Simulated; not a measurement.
Crystal: Ti2AlC.

```xyz
8
Lattice="3.0574 0.0000 0.0000 -1.5287 2.6478 0.0000 0.0000 0.0000 13.6860" Properties=species:S:1:pos:R:3 pbc="T T T"
Ti    0.0000    1.7652    5.6932
Ti    1.5287    0.8826   12.5362
Ti    1.5287    0.8826    7.9928
Ti    0.0000    1.7652    1.1498
Al    1.5287    0.8826    3.4215
Al    0.0000    1.7652   10.2645
C     0.0000    0.0000    6.8430
C     0.0000    0.0000    0.0000
```

The cell comes from a database or a generator and needn't be the stable form of this composition.

Base run:

```yaml
Program: an electronic-structure code
Functional: PBEsol
Potentials_or_basis: built-in PAW
Cutoff: 420 eV
Density_cutoff: 1680 eV
k_mesh: 10 × 10 × 2
Occupations: fermi-dirac, width 0.05 eV
Spin: no spin polarisation
```

Its results: band gap on the k mesh none (metal or under the smearing width); pressure -3.3 GPa; largest force 0.351 eV/Å.

Question: The run is repeated on the same cell with these changes: functional from PBEsol to LDA. What comes out?

Answer: Band gap on the k mesh none (metal or under the smearing width); pressure -7.2 GPa; largest force 0.546 eV/Å.

LDA binds more tightly than PBEsol, so the same cell stands under less pressure.

Caveats: the PAW data sets come from PBE, with cores solved anew for the run's functional, which leaves a small shift of forces and pressure.

Not every run made on this cell is shown here.

Wall-clock times with 8 atoms in the input: PBEsol band structure, 9.7 s on 4 threads of Intel Xeon Platinum 8488C (Sapphire Rapids); LDA band structure, 15 s on 4 threads of Intel Xeon at 2.5 GHz (Skylake/Cascade Lake). The times give a sense of scale, and aren't a controlled comparison. The hosts were shared, so the times are rough. The program was a development build.
